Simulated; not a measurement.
# TeO2: a single-point run

Wanted: field gradients for TeO2.

Program: an electronic-structure code. Level of theory: DFT, PBE, plane-wave PAW, default files, scalar-relativistic. These are calculated values, not measurements.

### Step 1. The system as given

It takes space group P4_12_12 (No. 92, tetragonal). Conventional cell: a = 4.812 Å, b = 4.812 Å, c = 7.616 Å, α = 90.00°, β = 90.00°, γ = 90.00°. Te (site symmetry 2) is surrounded by 4 O at 1.90 to 2.08 Å. Around O (site symmetry 1) lie 2 Te at 1.90 to 2.08 Å.

Coordinates:

```
Te O
1.0
     4.81220    0.00000    0.00000
     0.00000    4.81220    0.00000
     0.00000    0.00000    7.61570
Te O
4 8
Cartesian
  0.1343 0.1343 0.0000
  2.2718 2.5404 1.9039
  4.6779 4.6779 3.8079
  2.5404 2.2718 5.7118
  0.6978 1.2608 1.4241
  1.1453 3.1039 3.3281
  4.1144 3.5514 5.2320
  3.6669 1.7083 7.1359
  3.1039 1.1453 4.2876
  3.5514 4.1144 2.3837
  1.7083 3.6669 0.4798
  1.2608 0.6978 6.1916
```

### Step 2. The calculation

input.yaml

```yaml
crystal:
  lattice:
    - [4.8122, 0.0, 0.0]
    - [0.0, 4.8122, 0.0]
    - [0.0, 0.0, 7.6157]
  atoms:
    - { symbol: Te, position: [0.0279, 0.0279, 0.0] }
    - { symbol: Te, position: [0.4721, 0.5279, 0.25] }
    - { symbol: Te, position: [0.9721, 0.9721, 0.5] }
    - { symbol: Te, position: [0.5279, 0.4721, 0.75] }
    - { symbol: O, position: [0.145, 0.262, 0.187] }
    - { symbol: O, position: [0.238, 0.645, 0.437] }
    - { symbol: O, position: [0.855, 0.738, 0.687] }
    - { symbol: O, position: [0.762, 0.355, 0.937] }
    - { symbol: O, position: [0.645, 0.238, 0.563] }
    - { symbol: O, position: [0.738, 0.855, 0.313] }
    - { symbol: O, position: [0.355, 0.762, 0.063] }
    - { symbol: O, position: [0.262, 0.145, 0.813] }
kpoints:
  mp_grid: { grid: [4, 4, 3] }
scf:
  occupations: { method: fermi_dirac, width: 0.02 }
  convergence: { dr2_threshold: 1.0e-16 }
  max_iter: 75
hamiltonian:
  xc: pbe
  pseudopotentials: { kind: paw }
output:
  forces: true
  stress: true
  populations: true
  efg: { quadrupole_moments_barn: { O: -0.02558 }, contact_densities: true }
```

Started as:

```bash
$ dft run input.yaml --threads 1 --pin off --max-ram 2560MiB --backend cpu --events-out ev --progress --plain --runs-dir out
```

**Question.** How will this run end, and is anything wrong with its input?

The program finished normally, with warnings (gradients without spin orbit). That alone doesn't make the input a sound one.

Look at the input: scf.convergence.dr2_threshold is 1.0e-16. What could go wrong: threshold needlessly tight. Once met, so tight a threshold does no harm; it costs cycles.

The test: delete scf.convergence.dr2_threshold (the default then holds).

Timing: of two timed runs behind this (inputs of 12 atoms), the shorter needed 15 s of wall time and the longer 22 s, on one thread of Arm Neoverse V2. The hosts were shared, and the program was a development build.
